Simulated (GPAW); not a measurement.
Runs of GPAW 26.7.0 on CaC2. Symmetry: I4/mmm, No. 139, tetragonal system. The conventional cell has a = 3.869 Å, b = 3.869 Å, c = 6.404 Å, α = 90.00°, β = 90.00°, γ = 90.00°. Around Ca (site symmetry 4/mmm) lie 10 C at 2.58 to 2.81 Å. C (site symmetry 4mm) has 1 C at 1.25 Å as nearest neighbours. The cell comes from a database or a generator and needn't be the stable form of this composition.

```tsv
task	level	potentials or basis	k mesh	cutoff (eV)	smearing	ranks	response ecut	response k mesh	response bands	kernels	mesh quality	gap on the mesh (eV)	V0 of scaled cells (Å³/atom)	B0 (GPa)
equation of state	PBEsol	PAW data sets generated in the run's folder for this functional, pw	10 × 10 × 10	800	fermi-dirac 0.05 eV	4	-	-	-	-	not flagged	-	(a)	97
dielectric tensor	LDA	the program's PAW data sets (release 1.2.1) made for this functional, pw	8 × 8 × 8	600	fermi-dirac 0.001 eV	-	80 eV	19 × 19 × 19	39	["RPA", "LR0.2", "Bootstrap"]	not flagged	1.19	-	-
equation of state	LDA	the program's PAW data sets (release 1.2.1) made for this functional, pw	6 × 6 × 6	800	fermi-dirac 0.05 eV	-	-	-	-	-	coarse	-	15.32	(b)
single point	PBEsol	PAW data sets generated in the run's folder for this functional, pw	10 × 10 × 10	800	fermi-dirac 0.05 eV	-	-	-	-	-	not flagged	1.22	-	-
```

Alike in all rows: no spin polarisation; cell as given.

Task: Estimate the missing entries.

Result: (a) 15.81; (b) 104.

Caveats: some runs use coarse meshes; the cell was scaled at fixed shape and fractional positions, which overstates the stiffness of a crystal with free parameters, most of all of layers and chains (some runs); the long-wavelength limit can be off by a per cent or two (some runs); an odd mesh through Γ misses points on the zone boundary, where band edges often lie (some runs).

Not every run made on this cell is shown here.

Timing: 4 timed runs behind this (inputs of 3 atoms) took 82 s to 15 min of wall time each, on 1 to 4 threads or MPI ranks of various Arm Neoverse and Intel Xeon processors. Among them: PBEsol single point, 82 s on one thread; LDA equation of state, 2.8 min on one thread; PBEsol equation of state, 2.9 min on 4 MPI ranks. Each time covers all that its run computed. The hosts were shared with other jobs.
